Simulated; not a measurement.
The system is EuGe2.

```xyz
3
Lattice="4.3583 0.0000 0.0000 -2.1791 3.7744 0.0000 0.0000 0.0000 4.2906" Properties=species:S:1:pos:R:3 pbc="T T T"
Eu    0.0000    0.0000    0.0000
Ge    0.0000    2.5162    2.0778
Ge    2.1791    1.2581    2.2128
```

The cell comes from a database or a generator and needn't be the stable form of this composition.

Alike in all runs: program unnamed; functional PBE; potentials or basis built-in PAW; cutoff 420 eV (not typed: the program's choice for these potentials); k mesh 7 × 7 × 6; occupations fermi-dirac, width 0.05 eV.

The same cell was started in several ways:

```csv
start,free energy over the lowest (meV/atom),net moment (μB),site or absolute moments (μB),gap
no spin polarisation,2285.4,-,-,none (metal or under the smearing width)
"collinear spin, random start of up to 2.73 μB",0.0,-6.92,Eu -6.73; Ge +0.01,none (metal or under the smearing width)
"collinear spin, ferromagnetic start of up to 7 μB",0.0,6.92,Eu +6.73; Ge -0.01,none (metal or under the smearing width)
```

Allowing spin polarisation gains 2285 meV/atom. A still lower state may exist.

Caveats: without U or exact exchange the f levels are misplaced, which can close gaps and shift moments and volumes; spin-orbit coupling is left out, which moves the levels of the heavy elements (some runs).

Run times: 3 timed runs behind this (PBE single point; inputs of 3 atoms) took 6 to 10 s of wall time each, on 2 threads of Arm Neoverse V2. Launch command: `dft run input.yaml --threads 2 --pin off --max-ram 5632MiB --backend cpu --events-out ev --progress --plain --runs-dir out`. The hosts were shared, and the program was a development build.
